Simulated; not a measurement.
**Sensitivity of the gradients in CsMgPO₄ to the input**

Cell: a COD entry, its atoms then relaxed with PBE in this cell.

```cif
data_CsMgPO4
_symmetry_space_group_name_H-M 'P2_1/c'
_symmetry_Int_Tables_number 14
_cell_length_a 5.5034
_cell_length_b 8.9550
_cell_length_c 10.9927
_cell_angle_alpha 90.000
_cell_angle_beta 119.354
_cell_angle_gamma 90.000
loop_
_atom_site_label
_atom_site_type_symbol
_atom_site_symmetry_multiplicity
_atom_site_Wyckoff_symbol
_atom_site_fract_x
_atom_site_fract_y
_atom_site_fract_z
Cs Cs 4 e 0.5428 0.9969 0.7902
Mg Mg 4 e 0.1604 0.8182 0.4198
P P 4 e 0.8246 0.7036 0.0850
O13 O 4 e 0.5287 0.7620 0.9793
O17 O 4 e 0.8980 0.7579 0.2327
O21 O 4 e 0.0370 0.7671 0.0436
O25 O 4 e 0.8308 0.5317 0.0829
```

One atom of each set is listed.

Reference run. Computed with an electronic-structure code: DFT, PBE, plane waves and PAW, scalar-relativistic, 420 eV cutoff, Γ-centred 4×3×2 k-points, Fermi–Dirac smearing 0.02 eV.

Task: The input is changed as follows: `total_charge`: not typed → -1; `scf.mixing.preconditioner`: not typed → kerker. What happens to V_zz (10²¹ V/m²) and η?

Result: 

```tsv
site	V_zz reference	η reference	V_zz changed	η changed
Cs	2.47	0.89	2.23	0.58
Mg	0.47	0.30	0.46	0.31
P	0.21	0.71	0.23	0.65
O13	8.88	0.08	8.77	0.07
O17	9.13	0.10	9.05	0.10
O21	8.73	0.08	8.62	0.08
O25	9.25	0.02	9.20	0.01
```

The largest change of V_zz is on Cs, from 2.47 to 2.23. In per cent, |V_zz| changes by -10 on Cs, -1 on O (all sites that start above 2). Where |V_zz| stays above 0.1, η moves most on Cs, from 0.89 to 0.58. The changed cell holds a charge of -1 on a uniform background, so it isn't the neutral crystal. It has an odd number of electrons and no spin polarisation, so the extra carrier is shared by both spins and spread out, where a real one carries spin and can localise. The gap no longer holds the Fermi energy in the changed run, so its gradients also hang on the k-mesh and the smearing.

On the reference run: Without spin–orbit coupling (the program notes it for Cs) the gradients can shift by some per cent, and by up to a factor of two, as the program warns. The database positions were far from equilibrium, so the relaxed structure may not be the compound's real one.

Timing: of two timed runs behind this (inputs of 28 atoms), the shorter took 50 s of wall time and the longer 3.5 min, on one thread of Intel Xeon 6975P-C (Granite Rapids). Launch command: `dft run input.yaml --threads 1 --pin off --max-ram 3072MiB --backend cpu --events-out ev --progress --plain --runs-dir out`. The hosts were shared with other jobs. The program was a development build.
